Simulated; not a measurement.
# LiBr with sulfur replacing Br: gradients before and after relaxing the atoms

Start: a supercell of LiBr (rock salt type, Fm-3m) built from a computed structure from the Materials Project (it need not be an observed phase), with all atoms left at the host's positions.

```cif
data_Li27SBr26
_symmetry_space_group_name_H-M 'Fm-3m'
_symmetry_Int_Tables_number 225
_cell_length_a 16.3361
_cell_length_b 16.3361
_cell_length_c 16.3361
_cell_angle_alpha 90.000
_cell_angle_beta 90.000
_cell_angle_gamma 90.000
loop_
_atom_site_label
_atom_site_type_symbol
_atom_site_symmetry_multiplicity
_atom_site_Wyckoff_symbol
_atom_site_fract_x
_atom_site_fract_y
_atom_site_fract_z
Li1 Li 32 f 0.3333 0.8333 0.8333
Li2 Li 24 e 0.5000 0.0000 0.8333
Li6 Li 48 h 0.8333 0.1667 0.0000
Li27 Li 4 a 0.0000 0.5000 0.5000
S S 4 b 0.5000 0.0000 0.0000
Br29 Br 48 i 0.6667 0.1667 0.0000
Br32 Br 32 f 0.8333 0.1667 0.1667
Br42 Br 24 e 0.0000 0.5000 0.3333
```

One atom of each set is listed; the run and its k-mesh use a cell of 54 atoms with edges of 11.55, 11.55, 11.55 Å.

Method: Kohn–Sham DFT, PBE, plane waves and PAW, scalar-relativistic, 420 eV cutoff, Γ-centred 2×2×2 k-points, Fermi–Dirac smearing 0.01 eV, cell charge -1.

The largest force at the start is 0.80 eV/Å. Relaxing the ions at fixed cell moves them by 0.349 Å at most (atom 2, Li) and 0.118 Å rms.

| site | moved (Å) | first shell before | first shell after | V_zz before (10²¹ V/m²) | η before |
| --- | --- | --- | --- | --- | --- |
| Li2 | 0.349 | 5 Br at 2.72 Å, 1 S at 2.72 Å | 1 S at 2.37 Å, 5 Br at 2.77–3.08 Å; also 4 Li at 3.36 Å | -0.13 | 0.00 |
| S | 0.000 | 6 Li at 2.72 Å | 6 Li at 2.37 Å | 0.00 | – |
| Br29 | 0.032 | 6 Li at 2.72 Å | 6 Li at 2.71–2.77 Å | -3.27 | 0.00 |
| Br32 | 0.009 | 6 Li at 2.72 Å | 6 Li at 2.73 Å | 0.87 | 0.00 |
| Br42 | 0.005 | 6 Li at 2.72 Å | 6 Li at 2.72–3.08 Å | -0.48 | 0.00 |

Question: What are V_zz and η after the relaxation?

Answer: 

```csv
site,V_zz after,η after,change of V_zz
Li2,-0.14,0.00,-0.01
S,0.00,–,0.00
Br29,-1.79,0.42,–
Br32,0.073,0.00,-0.79
Br42,-2.57,0.00,-2.09
```

The largest change of V_zz along a kept axis is on Br42, from -0.48 to -2.57. The whole tensor moves most on Br29, by 3.79 along its most changed direction. In per cent, |V_zz| changes by -92 on Br (all sites that start above 0.5, bar those whose gradient vanishes or changes sign or whose main axis turns by over 40°). On Br29 the largest principal value lies along another axis in the second run, so the two V_zz can't be compared directly. Other sites with |V_zz| of 0.02 or less aren't listed.

The defect repeats with the cell of 54 atoms, so it feels its images: sites between two images don't show the values beside a lone defect, and zeros or small values of η there can come from the images' arrangement. A uniform background compensates the cell's charge. With these PAW files V_zz is typically within 2 to 3 % of all-electron values, but misses above 10 % occur on Li.
Before: The neighbours have not yet relaxed around the defect (largest force 0.80 eV/Å), so a real crystal will differ.
After: The relaxation keeps the site symmetry m-3m of the start, so the impurity can't leave its site; a start off the site could end lower.

Of two timed runs behind this (inputs of 54 atoms), the shorter took 71 s of wall time and the longer 3.6 min, on one thread of Arm Neoverse V2. Launch command: `dft run input.yaml --threads 1 --pin off --max-ram 3072MiB --backend cpu --events-out ev --progress --plain --runs-dir out`. The machines were shared, and the program was a development build.
